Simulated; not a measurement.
# SnP: a sweep of the sphere radii

Aim: hold SnP and all else fixed and vary the sphere radii, to see how far energy and properties move.

Program: an electronic-structure code. Level of theory: DFT, PBE, all-electron LAPW, scalar-relativistic. These are calculated values, not measurements.

4 further runs of the same task are left out: 2 that didn't finish, 2 set aside as unsound or not needed. Runs told in other sessions of the task aren't counted.

**1. The structure to begin with**

It takes space group I4mm (No. 107, tetragonal). Conventional cell: a = 3.831 Å, b = 3.831 Å, c = 5.963 Å, α = 90.00°, β = 90.00°, γ = 90.00°. Around Sn (site symmetry 4mm) lie 5 P at 2.55 to 2.74 Å. P (site symmetry 4mm) is surrounded by 5 Sn at 2.55 to 2.74 Å.

Structure file:

```xyz
2
Lattice="-1.9155 1.9155 2.9815 1.9155 -1.9155 2.9815 1.9155 1.9155 -2.9815" Properties=species:S:1:pos:R:3 pbc="T T T"
Sn    0.0000    0.0000    0.0000
P     0.0000    0.0000    2.5522
```

The geometry is a database entry used as it stands. It may stem from high pressure or temperature, or be incomplete, so it serves as a test cell.

Atoms are numbered in the order of the input: Sn1, P2.

**2. With all sphere radii typed as 0.919 Å**

input.yaml

```yaml
crystal:
  lattice:
    - [-1.9155, 1.9155, 2.9815]
    - [1.9155, -1.9155, 2.9815]
    - [1.9155, 1.9155, -2.9815]
  atoms:
    - { symbol: Sn, position: [0.0, 0.0, 0.0] }
    - { symbol: P, position: [0.428, 0.428, 0.0] }
kpoints:
  mp_grid: { grid: [13, 13, 13] }
scf:
  occupations: { method: fermi_dirac, width: 0.05 }
hamiltonian:
  xc: pbe
  pseudopotentials:
    kind: all_electron
    lapw: { basis_error: 0.0005, muffin_tin_radii: { P: 0.919, Sn: 0.919 } }
output:
  forces: true
  stress: true
  eigenvalues: true
```

Started as:

```console
$ dft run input.yaml --threads 1 --pin off --max-ram 2048MiB --backend cpu --events-out ev --progress --plain --runs-dir out
```

Log:

```text
LAPW: plane waves up to 13.644 Å⁻¹, error target 5.0e-4 eV per atom; small_component_spin mean_spin; P in spheres of 0.919 Å, 13 of its electrons in bands, Dirac shells []; Sn in spheres of 0.919 Å, 40 of its electrons in bands, Dirac shells []
Engine: dft
Pseudopotentials: kind: all_electron
Pseudopotential: Sn, LAPW, valence charge 40, Koelling and Harmon's equation, gaussian nucleus
Pseudopotential: P, LAPW, valence charge 13, Koelling and Harmon's equation, gaussian nucleus
Functional definition: PBE
  parameter kappa = 0.804
  parameter beta = 0.06672455060314922
  exchange = pbe_x(kappa = kappa, mu = beta*pi^2/3)
  correlation = pbe_c(beta = beta)
Crystal: 2 atoms, lattice volume = 43.758 Å³
Basis set: ecut = 709.3117898059145 eV, 1881 PW (Γ), exchange–correlation at level 2
Bands: 32, of which v1, the nominal top of the filled ones, is band 27 counted from 1 (26 counted from 0)
Symmetry: 8 space group operations
Space group: I4mm (ITA 107), of the structure as read, at distance tolerance 3.5e-5 Å
k-points: 196 of 2197 (time reversal used)
Non-local potential: Sn, projectors of the file, none
Non-local potential: P, projectors of the file, none
Initial density: superposition of atomic densities (chi_scale 0.1, normalization cell, long waves kept (reshape's long-wave potential 0.00 eV rms))
Initial wavefunctions: plane waves of lowest kinetic energy (no species holds an atomic orbital)
Functional: x = pbe(κ = 0.804, μ = 0.2195149727645171), c = pbe(β = 0.06672455060314922)
iter 1 solved again at ethr=1.40e-3 eV; its pass at ethr=1.00e-1 eV (dr2=7.43e-1 eV) is discarded
SCF iter   1: F=—  HF=-177398.631442 eV  |F-HF|=—  |Δ(HF+E_count)|=         —  Δρ=3.08e-2  dr2=7.43e-1  ethr=1.40e-3  ⟨swp⟩=2.0  Hψ=38700  notcnv=0
preconditioner: auto → Kerker (q_TF=auto, 2.817 Å⁻¹)  [metal: Δε(μ)=0.036 eV  Ē_g=18.863 eV  σ=0.050 eV  W_gap=0.18  n_scr=14 (ndim 8)  ℏωp=24.5 eV  f_vac=0.018  D(μ)=0.54/eV (n_scr^D=0)]
SCF iter   2: F=—  HF=-177398.505899 eV  |F-HF|=—  |Δ(HF+E_count)|=   1.26e-1  Δρ=2.02e-2  dr2=3.04e-1  ethr=1.40e-3  ⟨swp⟩=2.0  Hψ=18229  notcnv=0  defer=1
iter 3 solved again at ethr=2.99e-5 eV; its pass at ethr=5.73e-4 eV (dr2=1.58e-2 eV) is discarded
SCF iter   3: F=—  HF=-177398.436326 eV  |F-HF|=—  |Δ(HF+E_count)|=   6.96e-2  Δρ=5.10e-3  dr2=1.58e-2  ethr=2.99e-5  ⟨swp⟩=2.0  Hψ=31507  notcnv=0
SCF iter   4: F=—  HF=-177398.435928 eV  |F-HF|=—  |Δ(HF+E_count)|=         —  Δρ=1.56e-3  dr2=1.29e-3  ethr=2.98e-5  ⟨swp⟩=3.0  Hψ=18682  notcnv=0
the basis was enlarged: its passes take 107.4 KiB over the memory plan, 1 of 1 planned eigensolver slots
SCF iter   5: F=—  HF=-177398.435100 eV  |F-HF|=—  |Δ(HF+E_count)|=   8.29e-4  Δρ=8.09e-4  dr2=3.21e-4  ethr=2.43e-6  ⟨swp⟩=2.1  Hψ=17200  notcnv=0
SCF iter   6: F=—  HF=-177398.435371 eV  |F-HF|=—  |Δ(HF+E_count)|=   2.72e-4  Δρ=2.42e-4  dr2=4.02e-5  ethr=6.06e-7  ⟨swp⟩=3.0  Hψ=18064  notcnv=0
SCF iter   7: F=—  HF=-177398.435391 eV  |F-HF|=—  |Δ(HF+E_count)|=   1.93e-5  Δρ=9.04e-5  dr2=5.22e-6  ethr=7.58e-8  ⟨swp⟩=3.0  Hψ=18086  notcnv=0
SCF iter   8: F=—  HF=-177398.435391 eV  |F-HF|=—  |Δ(HF+E_count)|=   6.33e-7  Δρ=2.84e-5  dr2=5.17e-7  ethr=9.85e-9  ⟨swp⟩=3.0  Hψ=17961  notcnv=0
SCF iter   9: F=-177398.435391 eV  HF=-177398.435391 eV  |F-HF|=6.40e-10  |Δ(HF+E_count)|=   9.33e-8  Δρ=5.62e-6  dr2=1.27e-8  ethr=9.76e-10  ⟨swp⟩=3.0  Hψ=17852  notcnv=0
SCF 1 converged in 9 iterations: F = -177398.435391 eV  dr2 = 1.27e-8
SCF converged after 9 iterations
Free energy (F): -177398.435391 eV
Harris-Foulkes:  -177398.435391 eV  (|F-HF|=6.40e-10)
Internal energy: -177398.431613 eV  (E = F + TS)
E sigma→0 (E₀):  -177398.433502 eV
Entropy (-TS):   -0.003778 eV (-1.889 meV/atom)
Fermi energy:    12.339542 eV
--- Per-component energies (eV) ---
  E_band       = -11962.782278
  E_kinetic    = 186127.504266
  E_xc         = -5129.816264
  E_electrostatic = -358396.119614  (all electrons and nuclei)
  E_smearing   = -0.003778  (= −TS)
  E_closure    = 0.000000  (closes the sum)
  E_atoms      = -177389.234610  (free atoms, spherical and without spin; not in F)
  Σ components = -177398.435391   (vs F -177398.435391, Δ=0.00e0)
  Basis errors (estimates in eV, not in F): energy 1.4e-4 per atom: plane waves 1.1e-4 (7.4e-5 summed), levels above the bands 5.2e-63, relativity 6.7e-8, radial functions 2.3e-5, core shells 2.0e-11; eigenvalues (radial functions only) 4.5e-5; not estimated: angular momenta, meshes, grids; target (lapw.basis_error) 5.0e-4; muffin-tin radii P 0.919 Å, Sn 0.919 Å
--- Forces (eV/Å), atoms counted from 1 ---
  atom   1  Sn    -0.00000000    -0.00000000    -0.40669310
  atom   2  P      0.00000000     0.00000000     0.40673689
  max |Σ_I F_I| component: 4.38e-5 eV/Å
--- Stress (GPa, compression-positive) ---
        2.119113       0.000000      -0.000000
        0.000000       2.119113       0.000000
       -0.000000       0.000000       5.363958
  P = ⅓ Tr σ = 3.2007 GPa (32.007 kbar)
--- Band table (eV; the first three rows and the last of 196) ---
  k-point 0: bands = ["-827.9235", "-681.4802", "-681.4802", "-681.4755", "-456.3111", "-456.3084", "-456.3075", "-456.3075", "-456.3046", "-156.1651", "-117.1854", "-106.6558", "-106.6558", "-106.6356", "-72.9769", "-72.9769", "-72.9692", "-9.2522", "-9.2410", "-9.2298", "-9.2184", "-9.2184", "-0.8821", "10.5270", "10.8733", "10.8733", "11.2011", "16.5281", "16.9629", "16.9629", "17.6212", "20.2510"]
  k-point 1: bands = ["-827.9235", "-681.4802", "-681.4802", "-681.4755", "-456.3111", "-456.3084", "-456.3075", "-456.3075", "-456.3046", "-156.1651", "-117.1854", "-106.6558", "-106.6558", "-106.6356", "-72.9769", "-72.9769", "-72.9692", "-9.2512", "-9.2375", "-9.2320", "-9.2195", "-9.2165", "-0.7743", "9.3507", "10.6672", "11.0053", "12.2364", "16.2564", "16.6096", "17.0229", "17.9363", "19.0263"]
  k-point 2: bands = ["-827.9235", "-681.4802", "-681.4802", "-681.4755", "-456.3111", "-456.3084", "-456.3075", "-456.3075", "-456.3046", "-156.1651", "-117.1854", "-106.6558", "-106.6558", "-106.6356", "-72.9770", "-72.9770", "-72.9692", "-9.2502", "-9.2370", "-9.2281", "-9.2224", "-9.2116", "-0.4527", "8.2442", "10.1634", "10.5103", "13.5913", "15.3552", "15.9584", "16.7440", "18.5039", "19.0732"]
  k-point 195: bands = ["-827.9235", "-681.4802", "-681.4802", "-681.4755", "-456.3111", "-456.3084", "-456.3075", "-456.3075", "-456.3046", "-156.1651", "-117.1854", "-106.6558", "-106.6558", "-106.6356", "-72.9770", "-72.9770", "-72.9693", "-9.2924", "-9.2515", "-9.2195", "-9.1839", "-9.1829", "1.6654", "5.0931", "8.1613", "9.1781", "9.9352", "15.3398", "19.8283", "20.1908", "20.3317", "23.4174"]
```

It took 9 min on 1 thread of Arm Neoverse V1, shared host; peak memory 1.5 GiB.

Result: pressure 3.20 GPa; no gap; largest force 0.407 eV/Å.

**3. With all sphere radii typed as 1.072 Å**

Changes to input.yaml since step 2:

```diff
@@ -16,3 +16,3 @@
     kind: all_electron
-    lapw: { basis_error: 0.0005, muffin_tin_radii: { P: 0.919, Sn: 0.919 } }
+    lapw: { basis_error: 0.0005, muffin_tin_radii: { P: 1.072, Sn: 1.072 } }
 output:
```

Started as:

```console
$ dft run input.yaml --threads 1 --pin off --max-ram 2048MiB --backend cpu --events-out ev --progress --plain --runs-dir out
```

Log:

```text
LAPW: plane waves up to 11.603 Å⁻¹, error target 5.0e-4 eV per atom; small_component_spin mean_spin; P in spheres of 1.072 Å, 13 of its electrons in bands, Dirac shells []; Sn in spheres of 1.072 Å, 38 of its electrons in bands, Dirac shells []
[... 2 set-up lines as earlier in the session ...]
Pseudopotential: Sn, LAPW, valence charge 38, Koelling and Harmon's equation, gaussian nucleus
[... 6 set-up lines as earlier in the session ...]
Crystal: 2 atoms, lattice volume = 43.758 Å³
Basis set: ecut = 512.916581547631 eV, 1155 PW (Γ), exchange–correlation at level 2
Bands: 31, of which v1, the nominal top of the filled ones, is band 26 counted from 1 (25 counted from 0)
[... 2 set-up lines as earlier in the session ...]
k-points: 196 of 2197 (time reversal used)
[... 5 set-up lines as earlier in the session ...]
iter 1 solved again at ethr=1.46e-3 eV; its pass at ethr=1.00e-1 eV (dr2=7.42e-1 eV) is discarded
SCF iter   1: F=—  HF=-177398.631387 eV  |F-HF|=—  |Δ(HF+E_count)|=         —  Δρ=3.06e-2  dr2=7.43e-1  ethr=1.46e-3  ⟨swp⟩=2.0  Hψ=36823  notcnv=0
preconditioner: auto → Kerker (q_TF=auto, 2.799 Å⁻¹)  [metal: Δε(μ)=0.036 eV  Ē_g=18.863 eV  σ=0.050 eV  W_gap=0.18  n_scr=14 (ndim 8)  ℏωp=24.5 eV  f_vac=0.012  D(μ)=0.54/eV (n_scr^D=0)]
SCF iter   2: F=—  HF=-177398.500744 eV  |F-HF|=—  |Δ(HF+E_count)|=   1.31e-1  Δρ=1.98e-2  dr2=3.00e-1  ethr=1.46e-3  ⟨swp⟩=2.0  Hψ=17485  notcnv=0  defer=1
iter 3 solved again at ethr=5.82e-5 eV; its pass at ethr=5.88e-4 eV (dr2=2.97e-2 eV) is discarded
SCF iter   3: F=—  HF=-177398.438954 eV  |F-HF|=—  |Δ(HF+E_count)|=   6.18e-2  Δρ=6.35e-3  dr2=2.96e-2  ethr=5.82e-5  ⟨swp⟩=2.0  Hψ=30179  notcnv=0
SCF iter   4: F=—  HF=-177398.437896 eV  |F-HF|=—  |Δ(HF+E_count)|=         —  Δρ=1.45e-3  dr2=1.13e-3  ethr=5.80e-5  ⟨swp⟩=2.3  Hψ=17888  notcnv=0  defer=1
the basis was enlarged: its passes take 155.3 KiB over the memory plan, 1 of 1 planned eigensolver slots
SCF iter   5: F=—  HF=-177398.435130 eV  |F-HF|=—  |Δ(HF+E_count)|=   2.77e-3  Δρ=7.28e-4  dr2=2.58e-4  ethr=2.22e-6  ⟨swp⟩=2.7  Hψ=17029  notcnv=0
SCF iter   6: F=—  HF=-177398.435366 eV  |F-HF|=—  |Δ(HF+E_count)|=   2.36e-4  Δρ=2.83e-4  dr2=5.15e-5  ethr=5.05e-7  ⟨swp⟩=3.0  Hψ=17638  notcnv=0
SCF iter   7: F=—  HF=-177398.435406 eV  |F-HF|=—  |Δ(HF+E_count)|=   3.97e-5  Δρ=6.98e-5  dr2=3.16e-6  ethr=1.01e-7  ⟨swp⟩=3.0  Hψ=17694  notcnv=0
SCF iter   8: F=—  HF=-177398.435406 eV  |F-HF|=—  |Δ(HF+E_count)|=   2.45e-7  Δρ=2.86e-5  dr2=4.72e-7  ethr=6.20e-9  ⟨swp⟩=3.0  Hψ=17211  notcnv=0
SCF iter   9: F=-177398.435406 eV  HF=-177398.435406 eV  |F-HF|=1.10e-8  |Δ(HF+E_count)|=   4.28e-8  Δρ=6.22e-6  dr2=1.97e-8  ethr=9.26e-10  ⟨swp⟩=2.9  Hψ=17312  notcnv=0
SCF 1 converged in 9 iterations: F = -177398.435406 eV  dr2 = 1.97e-8
SCF converged after 9 iterations
Free energy (F): -177398.435406 eV
Harris-Foulkes:  -177398.435406 eV  (|F-HF|=1.10e-8)
Internal energy: -177398.431628 eV  (E = F + TS)
E sigma→0 (E₀):  -177398.433517 eV
Entropy (-TS):   -0.003779 eV (-1.889 meV/atom)
Fermi energy:    12.339545 eV
--- Per-component energies (eV) ---
  E_band       = -10306.933356
  E_kinetic    = 186127.505422
  E_xc         = -5129.816525
  E_electrostatic = -358396.120524  (all electrons and nuclei)
  E_smearing   = -0.003779  (= −TS)
  E_closure    = 0.000000  (closes the sum)
  E_atoms      = -177389.234610  (free atoms, spherical and without spin; not in F)
  Σ components = -177398.435406   (vs F -177398.435406, Δ=0.00e0)
  Basis errors (estimates in eV, not in F): energy 1.3e-4 per atom: plane waves 1.1e-4 (6.7e-5 summed), levels above the bands 5.2e-63, relativity 3.2e-8, radial functions 2.2e-5, core shells 1.2e-7; eigenvalues (radial functions only) 1.8e-5; not estimated: angular momenta, meshes, grids; target (lapw.basis_error) 5.0e-4; muffin-tin radii P 1.072 Å, Sn 1.072 Å
--- Forces (eV/Å), atoms counted from 1 ---
  atom   1  Sn    -0.00000000     0.00000000    -0.40672790
  atom   2  P      0.00000000     0.00000000     0.40674538
  max |Σ_I F_I| component: 1.75e-5 eV/Å
--- Stress (GPa, compression-positive) ---
        2.119434      -0.000000      -0.000000
       -0.000000       2.119434      -0.000000
       -0.000000      -0.000000       5.364051
  P = ⅓ Tr σ = 3.2010 GPa (32.010 kbar)
--- Band table (eV; the first three rows and the last of 196) ---
  k-point 0: bands = ["-681.4802", "-681.4802", "-681.4755", "-456.3110", "-456.3083", "-456.3074", "-456.3074", "-456.3046", "-156.1652", "-117.1853", "-106.6559", "-106.6559", "-106.6356", "-72.9768", "-72.9768", "-72.9691", "-9.2521", "-9.2409", "-9.2297", "-9.2182", "-9.2182", "-0.8821", "10.5270", "10.8733", "10.8733", "11.2011", "16.5281", "16.9629", "16.9629", "17.6212", "20.2510"]
  k-point 1: bands = ["-681.4802", "-681.4802", "-681.4755", "-456.3110", "-456.3083", "-456.3074", "-456.3074", "-456.3046", "-156.1652", "-117.1853", "-106.6559", "-106.6559", "-106.6356", "-72.9768", "-72.9768", "-72.9691", "-9.2511", "-9.2374", "-9.2319", "-9.2194", "-9.2164", "-0.7743", "9.3507", "10.6672", "11.0053", "12.2364", "16.2564", "16.6096", "17.0229", "17.9363", "19.0263"]
  k-point 2: bands = ["-681.4802", "-681.4802", "-681.4755", "-456.3110", "-456.3083", "-456.3074", "-456.3074", "-456.3046", "-156.1652", "-117.1853", "-106.6559", "-106.6559", "-106.6356", "-72.9769", "-72.9768", "-72.9691", "-9.2501", "-9.2369", "-9.2280", "-9.2223", "-9.2115", "-0.4527", "8.2442", "10.1633", "10.5102", "13.5913", "15.3552", "15.9584", "16.7440", "18.5039", "19.0732"]
  k-point 195: bands = ["-681.4802", "-681.4802", "-681.4755", "-456.3110", "-456.3083", "-456.3074", "-456.3074", "-456.3046", "-156.1652", "-117.1853", "-106.6559", "-106.6559", "-106.6356", "-72.9769", "-72.9769", "-72.9692", "-9.2923", "-9.2514", "-9.2194", "-9.1838", "-9.1828", "1.6654", "5.0931", "8.1613", "9.1781", "9.9352", "15.3398", "19.8283", "20.1908", "20.3317", "23.4174"]
```

It took 4.8 min on 1 thread of Arm Neoverse V1, shared host; peak memory 1.1 GiB.

Read from it: pressure 3.20 GPa; no gap; largest force 0.407 eV/Å.

**4. All runs together**

```
                sphere radius (Å)  energy from the first row (meV/atom)  pressure (GPa)  largest force (eV/Å)  SCF cycles, by the record's count     time
all sphere radii typed as 0.919 Å                                  0.00            3.20                 0.407                                  9    9 min
all sphere radii typed as 1.072 Å                                 -0.01            3.20                 0.407                                  9  4.8 min
```

Energies are those extrapolated to zero smearing.

**5. Outcome**

| quantity | value |
| --- | --- |
| largest change of energy from «all sphere radii typed as 0.919 Å» (zero smearing) | 0.0 meV/atom (all sphere radii typed as 1.072 Å) |
| pressure, in all runs (LAPW) | 3.20 GPa |

In words: Across the runs the energy spans 0.0 meV/atom. A complete basis would give the same answer for any radius, so the spread shows part of the basis error. The pressure spans under 0.01 GPa (LAPW).
